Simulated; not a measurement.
Input, command and steps of a relaxation.

```yaml
crystal:
  lattice:
    - [6.2057, 0.0, 0.0]
    - [0.0, 6.2057, 0.0]
    - [0.0, 0.0, 6.2057]
  atoms:
    - { symbol: Cs, position: [0.0, 0.0, 0.0] }
    - { symbol: Sn, position: [0.5, 0.5, 0.5] }
    - { symbol: I, position: [0.0, 0.5, 0.5] }
    - { symbol: I, position: [0.5, 0.0, 0.5] }
    - { symbol: I, position: [0.5, 0.5, 0.0] }
basis:
  ecutwfc: 500
kpoints:
  mp_grid: { grid: [6, 6, 6] }
hamiltonian:
  xc: r2scan
scf:
  occupations: { method: gaussian, width: 0.02 }
output:
  forces: true
  stress: true
  eigenvalues: true
relax:
  adjacent_minimum: "off"
  f_tol: 0.005
  max_steps: 80
  cell: { stress_tol: 0.05 }
```

```bash
dft run input.yaml --threads 2 --pin off --max-ram 5120MiB --backend cpu --events-out ev --progress --plain --runs-dir out
```

Method: DFT r2SCAN, scalar-relativistic, plane waves, PAW.

Of 4 frames 3 are shown, positions in Å and forces in eV/Å; the SCF threshold varies from step to step. Steps run on the plane waves of an earlier cell, with a Pulay correction in the pressure. The basis is chosen afresh for the last frame, the zero of the energies, and at times for earlier ones too; energy and pressure step there, also at an unchanged geometry.

```xyz
5
Lattice="6.2057 0.0000 0.0000 0.0000 6.2057 0.0000 0.0000 0.0000 6.2057" Properties=species:S:1:pos:R:3:forces:R:3 pbc="T T T" step=1 free_energy_over_end_meV_per_atom=0.22 pressure_GPa=0.16
Cs    0.0000    0.0000    0.0000    0.0000    0.0000    0.0000
Sn    3.1029    3.1029    3.1029    0.0000    0.0000    0.0000
I     0.0000    3.1029    3.1029    0.0000    0.0000    0.0000
I     3.1029    0.0000    3.1029    0.0000    0.0000    0.0000
I     3.1029    3.1029    0.0000    0.0000    0.0000    0.0000
5
Lattice="6.2152 0.0000 0.0000 0.0000 6.2152 0.0000 0.0000 0.0000 6.2152" Properties=species:S:1:pos:R:3:forces:R:3 pbc="T T T" step=2 free_energy_over_end_meV_per_atom=0.07 pressure_GPa=0.08
Cs    0.0000    0.0000    0.0000    0.0000    0.0000    0.0000
Sn    3.1076    3.1076    3.1076    0.0000    0.0000    0.0000
I     0.0000    3.1076    3.1076    0.0000    0.0000    0.0000
I     3.1076    0.0000    3.1076    0.0000    0.0000    0.0000
I     3.1076    3.1076    0.0000    0.0000    0.0000    0.0000
5
Lattice="6.2244 0.0000 0.0000 0.0000 6.2244 0.0000 0.0000 0.0000 6.2244" Properties=species:S:1:pos:R:3:forces:R:3 pbc="T T T" step=4 free_energy_over_end_meV_per_atom=0.00 pressure_GPa=0.00
Cs    0.0000    0.0000    0.0000    0.0000    0.0000    0.0000
Sn    3.1122    3.1122    3.1122    0.0000    0.0000    0.0000
I     0.0000    3.1122    3.1122    0.0000    0.0000    0.0000
I     3.1122    0.0000    3.1122    0.0000    0.0000    0.0000
I     3.1122    3.1122    0.0000    0.0000    0.0000    0.0000
```

The run took 49 s on 2 threads of Arm Neoverse V2, on a shared host, peak memory 1.1 GiB.